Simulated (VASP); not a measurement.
MgF2: single point with PBE

The system is MgF2.

```xyz
3
Lattice="2.9517 0.0000 0.0000 -1.4759 2.5563 0.0000 0.0000 0.0000 4.8498" Properties=species:S:1:pos:R:3 pbc="T T T"
Mg    0.0000    0.0000    0.0000
F     0.0000    1.7042    1.2125
F     1.4759    0.8521    3.6374
```

The cell isn't the ideal one: Br replaced by F, lengths x 0.802, strained and moved within the space group.

- Program: VASP 6.6.1
- Task: single point
- Functional: PBE
- Potentials or basis: VASP PAW PBE potentials, release 64 (Mg, F)
- Cutoff: 520 eV
- k mesh: 9 × 9 × 4
- Occupations: gaussian, width 0.1 eV
- Spin: no spin polarisation

The pressure is -5.2 GPa, the largest force is 2.240 eV/Å and the band gap on the k mesh is 6.32 eV, direct.

Forces in eV/Å, atoms in the order of the input:
```
Mg   0.000  0.000  0.000
F    0.000  0.000 -2.240
F    0.000  0.000  2.240
```

Stress tensor (GPa, compression positive):
```
  2.82   0.00   0.00
  0.00   2.82   0.00
  0.00   0.00 -21.28
```

Levels at points of the mesh, in eV from the valence-band top:
```tsv
k point	band 5	band 6	band 7	band 8	band 9	band 10	band 11	band 12
(0.00, 0.00, 0.00)	-0.41	-0.08	-0.08	0.00	6.32	11.68	14.27	20.42
(0.00, 0.00, 0.50)	-0.34	-0.34	-0.15	-0.15	7.60	10.04	16.99	17.66
```

Wall time 8.1 s on 1 thread of Intel(R) Xeon(R) 6975P-C (Granite Rapids) (shared host), peak memory 0.16 GiB.

Caveat: an odd mesh through Γ misses points on the zone boundary, where band edges often lie; the cell's inner coordinates are idealised or old, which leaves forces on the atoms.
